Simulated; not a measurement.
A plane-wave DFT run (scalar-relativistic PAW potentials unless the input names others): input and command.

```yaml
crystal:
  lattice:
    - [-3.37928934, -5.85310084, 0.0]
    - [6.75857869, 0.0, 0.0]
    - [0.0, 0.0, 7.34043573]
  atoms:
    - { symbol: Ga, position: [0.5555865019, 0.1109701177, 0.1938033589], spin: 0.2 }
    - { symbol: Ga, position: [0.555585639, 0.1109694711, 0.7478740425] }
    - { symbol: Ga, position: [0.5547515905, 0.4438346935, 0.2481988604] }
    - { symbol: Ga, position: [0.5582368016, 0.4496149369, 0.7529471012] }
    - { symbol: Ga, position: [0.2227210139, 0.1118036801, 0.2481980033] }
    - { symbol: Ga, position: [0.2169405735, 0.1083191686, 0.7529483696] }
    - { symbol: Ga, position: [0.5547511525, 0.7772698154, 0.2481984647] }
    - { symbol: Ga, position: [0.5582366618, 0.7749757173, 0.75294733] }
    - { symbol: Ga, position: [0.2222512715, 0.4443022233, 0.2495235699] }
    - { symbol: Ga, position: [0.2222510762, 0.4443021989, 0.7505075678] }
    - { symbol: Ga, position: [0.8892842743, 0.1118031165, 0.2481949522] }
    - { symbol: Ga, position: [0.8915823964, 0.1083199946, 0.752946789] }
    - { symbol: Ga, position: [0.2227209548, 0.777270933, 0.2481978612] }
    - { symbol: Ga, position: [0.2169413505, 0.7749755358, 0.7529487921] }
    - { symbol: Ga, position: [0.8892843471, 0.4438346873, 0.2481956084] }
    - { symbol: Ga, position: [0.8915827105, 0.4496156972, 0.7529466684] }
    - { symbol: Ga, position: [0.8889172493, 0.7776353578, 0.2515795717] }
    - { symbol: Ga, position: [0.8889187315, 0.7776359615, 0.7505142135] }
    - { symbol: Ga, position: [0.4206755727, 0.8411544966, 0.5163060512], spin: 0.2 }
    - { symbol: Ga, position: [0.4408077445, 0.8814138559, 0.9900233073] }
    - { symbol: Ga, position: [0.4206781578, 0.2458726344, 0.5163059716], spin: 0.2 }
    - { symbol: Ga, position: [0.4408079424, 0.2257465503, 0.9900239913] }
    - { symbol: Ga, position: [0.1104391142, 0.8883968247, 0.5002606185] }
    - { symbol: Ga, position: [0.1098310604, 0.8880924554, 1.0019206947] }
    - { symbol: Ga, position: [0.4441507575, 0.5552517364, 0.4997054114] }
    - { symbol: Ga, position: [0.4437762355, 0.5550645324, 1.0012723922] }
    - { symbol: Ga, position: [0.111303122, 0.2224070703, 0.4997044385] }
    - { symbol: Ga, position: [0.1114897107, 0.2227778139, 1.0012722161] }
    - { symbol: Ga, position: [0.7781583237, 0.8883970063, 0.500259774] }
    - { symbol: Ga, position: [0.778461991, 0.8880924845, 1.0019186568] }
    - { symbol: Ga, position: [0.1113039963, 0.5552509927, 0.4997040324] }
    - { symbol: Ga, position: [0.1114898014, 0.5550648537, 1.0012723182] }
    - { symbol: Ga, position: [0.8254142106, 0.2458831885, 0.5163108741], spin: 0.2 }
    - { symbol: Ga, position: [0.7851397892, 0.225746276, 0.9900191843] }
    - { symbol: Ga, position: [0.7781587413, 0.5561143512, 0.5002596093] }
    - { symbol: Ga, position: [0.7784619489, 0.5567226533, 1.0019185837] }
    - { symbol: Te, position: [0.5555952826, 0.1109721633, 0.4292047665], spin: 0.2 }
    - { symbol: "N", position: [0.5555826915, 0.1109674442, 0.9385048616] }
    - { symbol: "N", position: [0.5564078222, 0.4508199928, 0.4371535407] }
    - { symbol: "N", position: [0.5579759656, 0.4486958184, 0.9382217973] }
    - { symbol: "N", position: [0.2157322871, 0.1101460857, 0.4371525721] }
    - { symbol: "N", position: [0.217858425, 0.1085770934, 0.9382231817] }
    - { symbol: "N", position: [0.5564067103, 0.7719394392, 0.4371532648] }
    - { symbol: "N", position: [0.5579760004, 0.7756328214, 0.9382219555] }
    - { symbol: "N", position: [0.2222531333, 0.4443033889, 0.4379372449] }
    - { symbol: "N", position: [0.2222520658, 0.4443026044, 0.9382480706] }
    - { symbol: "N", position: [0.8946147815, 0.110142151, 0.4371486193] }
    - { symbol: "N", position: [0.8909216037, 0.108576884, 0.9382216897] }
    - { symbol: "N", position: [0.2157318716, 0.771940072, 0.4371520964] }
    - { symbol: "N", position: [0.2178579976, 0.775634366, 0.9382237164] }
    - { symbol: "N", position: [0.8946144833, 0.4508249076, 0.4371489549] }
    - { symbol: "N", position: [0.8909215569, 0.4486975917, 0.9382218162] }
    - { symbol: "N", position: [0.8889188047, 0.7776360084, 0.439080425] }
    - { symbol: "N", position: [0.8889186065, 0.7776359161, 0.9387973606] }
    - { symbol: "N", position: [0.4403156701, 0.8804299906, 0.1766660479] }
    - { symbol: "N", position: [0.4411989166, 0.88219586, 0.6976818475] }
    - { symbol: "N", position: [0.4403157529, 0.2262391876, 0.176666765] }
    - { symbol: "N", position: [0.4411988713, 0.22535635, 0.6976826172] }
    - { symbol: "N", position: [0.1112518419, 0.8888026135, 0.1897556596] }
    - { symbol: "N", position: [0.1107438041, 0.8885485325, 0.6879509128] }
    - { symbol: "N", position: [0.4441116309, 0.5552322398, 0.188296111] }
    - { symbol: "N", position: [0.44409266, 0.5552231838, 0.6878087546] }
    - { symbol: "N", position: [0.1113240081, 0.2224432091, 0.1882956699] }
    - { symbol: "N", position: [0.1113350741, 0.2224633793, 0.6878074196] }
    - { symbol: "N", position: [0.7777504033, 0.888801094, 0.1897527618] }
    - { symbol: "N", position: [0.7780069639, 0.8885480159, 0.6879507713] }
    - { symbol: "N", position: [0.111324033, 0.5552342364, 0.1882958484] }
    - { symbol: "N", position: [0.1113354332, 0.5552257589, 0.6878073285] }
    - { symbol: "N", position: [0.7861266164, 0.2262402941, 0.1766617794] }
    - { symbol: "N", position: [0.7843593097, 0.2253562395, 0.6976867069] }
    - { symbol: "N", position: [0.7777507091, 0.5553027283, 0.1897526607] }
    - { symbol: "N", position: [0.7780071203, 0.5558121834, 0.6879508791] }
  host:
    lattice:
      - [3.2183708034, 0.0, 0.0]
      - [-1.6091854017, 2.7871908746, 0.0]
      - [0.0, 0.0, 5.243168379]
    atoms:
      - { symbol: Ga, position: [0.6666666667, 0.3333333333, 0.4991348589] }
      - { symbol: Ga, position: [0.3333333333, 0.6666666667, 0.9991348589] }
      - { symbol: "N", position: [0.6666666667, 0.3333333333, 0.8758651411] }
      - { symbol: "N", position: [0.3333333333, 0.6666666667, 0.3758651411] }
basis:
  ecutwfc: 420
  xc_grid: 2
kpoints:
  mp_grid: { grid: [2, 2, 2], shift: [0.0, 0.0, 0.0] }
hamiltonian:
  xc: pbe
scf:
  occupations: { method: gaussian, width: 0.01 }
  max_iter: 75
output:
  forces: true
  eigenvalues: true
magnetization:
  spin_polarized: true
```

```bash
dft run input.yaml --threads 8 --pin off --max-ram 20480MiB --backend cpu --events-out ev --progress --plain --runs-dir out
```

Abridged log:
```
Warning: the atoms were moved onto the symmetric positions of the space group found under crystal.symmetry.tolerance 1.0e-5 (fractional; ...
Warning: at least one further symmetry operation maps every atom of the structure, as the run holds it, onto an atom to within 2.00e-5 (fractional), and is not used: no operation is sought that the atoms, as the run holds them, miss by more than 2.00e-5, twice crystal.symmetry.tolerance (1.0e-5). ...
Warning: 2 further operations each map every atom onto an atom to within the bar at which the run's group was sought, crystal.symmetry.tolerance = 1.0e-5 (fractional) or twice it, and were not used: together with those that the run uses (2 unitary) they do not form a group (the best of them misses by 1.92e-5). ...
Pseudopotentials: kind: paw
Pseudopotential: Ga, paw, valence charge 13, recommended cutoff 420 eV (normal)
Pseudopotential: Te, paw, valence charge 16, recommended cutoff 420 eV (normal)
Pseudopotential: N, paw, valence charge 5, recommended cutoff 420 eV (normal)
Functional definition: PBE
Crystal: 72 atoms, lattice volume = 290.378 Å³
Basis set: ecut = 420 eV, 5701 PW (Γ), exchange–correlation on 96×96×100 points (8 copies of the dense FFT grid, shifted against one another)
Bands: 402, of which v1, the nominal top of the filled ones, is band 330 counted from 1 (329 counted from 0)
Symmetry: 2 space group operations
Space group: Cm (ITA 8), of the structure as read, at distance tolerance 6.6e-5 Å
Magnetic group: BNS 8.32 (UNI 39), of the structure as read, at distance tolerance 6.6e-5 Å
k-points: 6 of 8
Initial density: superposition of atomic densities (chi_scale 0.1, normalization cell, long waves kept (reshape's long-wave potential 0.09 eV rms))
Starting moments: Σ|m| = 1 μB on 5 of 72 sites
Initial wavefunctions: pseudopotential atomic-orbital guess
Functional: x = pbe(κ = 0.804, μ = 0.21951497), c = pbe(β = 0.06672455)
SCF iter   1: F=—  HF=-155539.237898 eV  |F-HF|=—  |Δ(HF+E_count)|=         —  Δρ=2.40e-1 (↑2.40e-1 ↓2.39e-1) dr2=4.34e2  dr2_m=3.56e-1  M=0.000 μB ∫|m|=0.048 μB  β_m=0.30  ethr=3.10e-3  ⟨swp⟩=10.5  Hψ=30472  notcnv=0  defer=262
spin=Collinear: Resta preconditioning applied to the charge; magnetization (m = ρ↑ − ρ↓) channel mixes plain (no charge-response kernel on spin).
SCF iter   2: F=—  HF=-155423.163700 eV  |F-HF|=—  |Δ(HF+E_count)|=    1.16e2  Δρ=1.48e-1 (↑1.48e-1 ↓1.47e-1) dr2=1.70e2  dr2_m=1.78e-1  M=0.000 μB ∫|m|=0.037 μB  β_m=0.30  ethr=3.10e-3  ⟨swp⟩=5.3  Hψ=10442  notcnv=0  defer=812
SCF iter   3: F=—  HF=-155356.627052 eV  |F-HF|=—  |Δ(HF+E_count)|=    6.65e1  Δρ=2.89e-2 (↑2.89e-2 ↓2.85e-2) dr2=2.41e0  dr2_m=8.86e-2  M=0.002 μB ∫|m|=0.032 μB  β_m=0.30  ethr=3.10e-3  ⟨swp⟩=5.9  Hψ=11561  notcnv=0  defer=810
SCF iter   4: F=—  HF=-155358.253886 eV  |F-HF|=—  |Δ(HF+E_count)|=    1.63e0  Δρ=1.63e-2 (↑1.58e-2 ↓1.63e-2) dr2=8.12e-1  dr2_m=4.45e-2  M=0.000 μB ∫|m|=0.022 μB  β_m=0.30  ethr=3.66e-4  ⟨swp⟩=4.2  Hψ=9199  notcnv=0  defer=810
SCF iter   5: F=—  HF=-155359.178625 eV  |F-HF|=—  |Δ(HF+E_count)|=   9.25e-1  Δρ=8.16e-3 (↑6.78e-3 ↓8.16e-3) dr2=2.66e-1  dr2_m=2.22e-2  M=0.000 μB ∫|m|=0.016 μB  β_m=0.30  ethr=1.23e-4  ⟨swp⟩=8.0  Hψ=8497  notcnv=0  defer=812
   ...
  atom  24  Ga     0.00000000    -0.50562985     2.65671464
  atom  25  Ga     0.00000000     4.12749762     4.39473856
  atom  26  Ga     0.00000000     1.62221909     1.64205990
  atom  27  Ga     3.57249764    -2.06276644     4.39348838
  atom  28  Ga     1.40545912    -0.81147000     1.64136352
  atom  29  Ga     2.82630383     1.63494781     0.19577559
  atom  30  Ga     0.43817098     0.25414450     2.65534262
  atom  31  Ga    -3.57249763    -2.06276644     4.39348838
  atom  32  Ga    -1.40545912    -0.81147000     1.64136352
  atom  33  Ga     0.00000000    -7.49013882     6.10893302
  atom  34  Ga     0.00000000     1.97613681    -5.49339901
  atom  35  Ga    -2.82630383     1.63494780     0.19577559
  atom  36  Ga    -0.43817098     0.25414450     2.65534262
  atom  37  Te     0.00000000    -0.00398168    -8.31024185
  atom  38  N      0.00000000    -0.00080203     0.87939371
  atom  39  N     -1.54106121    -9.02494643    -9.15647273
  atom  40  N      2.00454928    -2.77389542     1.63324294
  atom  41  N     -8.58546366     3.17938776    -9.15684820
  atom  42  N     -1.39967449     3.12314249     1.63288157
  atom  43  N      1.54106121    -9.02494643    -9.15647273
  atom  44  N     -2.00454928    -2.77389542     1.63324294
  atom  45  N      0.00000000    -0.00172994    -2.22067696
  atom  46  N      0.00000000     0.00039160    -1.78266571
  atom  47  N     -7.04117165     5.84597965    -9.15619207
  atom  48  N     -3.40403390    -0.34917402     1.63295776
  atom  49  N      8.58546366     3.17938776    -9.15684820
  atom  50  N      1.39967449     3.12314249     1.63288157
  atom  51  N      7.04117165     5.84597965    -9.15619207
  atom  52  N      3.40403390    -0.34917402     1.63295776
  atom  53  N      0.00000000     0.00099862    -1.15154104
  atom  54  N      0.00000000    -0.00026195    -2.86843762
  atom  55  N     -7.74808196     4.47247092     3.87787343
  atom  56  N      5.52181075    -3.18813134     7.29305291
  atom  57  N      7.74808196     4.47247092     3.87787343
  atom  58  N     -5.52181075    -3.18813134     7.29305291
  atom  59  N      0.00000000     0.57809406    -0.45184972
  atom  60  N      0.00000000    -0.67197846    -2.57255112
  atom  61  N      0.00000000     0.30953688    -0.25025779
  atom  62  N      0.00000000     1.77729912    -2.69630193
  atom  63  N      0.26799036    -0.15361739    -0.25000131
  atom  64  N      1.53822371    -0.88729216    -2.69754176
  atom  65  N     -0.49932251    -0.28899187    -0.45138390
  atom  66  N      0.58316873     0.33538344    -2.57372782
  atom  67  N     -0.26799036    -0.15361739    -0.25000131
  atom  68  N     -1.53822371    -0.88729216    -2.69754176
  atom  69  N      0.00000000    -8.94684563     3.87729767
  atom  70  N      0.00000000     6.37737328     7.29050912
  atom  71  N      0.49932251    -0.28899187    -0.45138390
  atom  72  N     -0.58316873     0.33538344    -2.57372782
```

**Question.** The run was meant for a cell not far from equilibrium. What should be changed?

**Answer.** The fault is a lattice far too small (lattice vectors times 0.700). Setting it back cures it. The run converged all the same, with an energy at zero smearing 17.7 eV/atom above the reference's, largest force 12.949 eV/Å, no gap on the mesh, so convergence alone doesn't show that an input is right. A reference run of the cell with lattice vectors -4.8276 -8.3616 0.0000; 9.6551 0.0000 0.0000; 0.0000 0.0000 10.4863 Å and the atoms in their places converged, and the end of its own relaxation has largest force 0.003 eV/Å, no gap on the mesh.

It took 78 s on 8 threads of Intel(R) Xeon(R) Processor @ 2.50GHz (Skylake/Cascade Lake), with other jobs on the host, peak memory 4.6 GiB.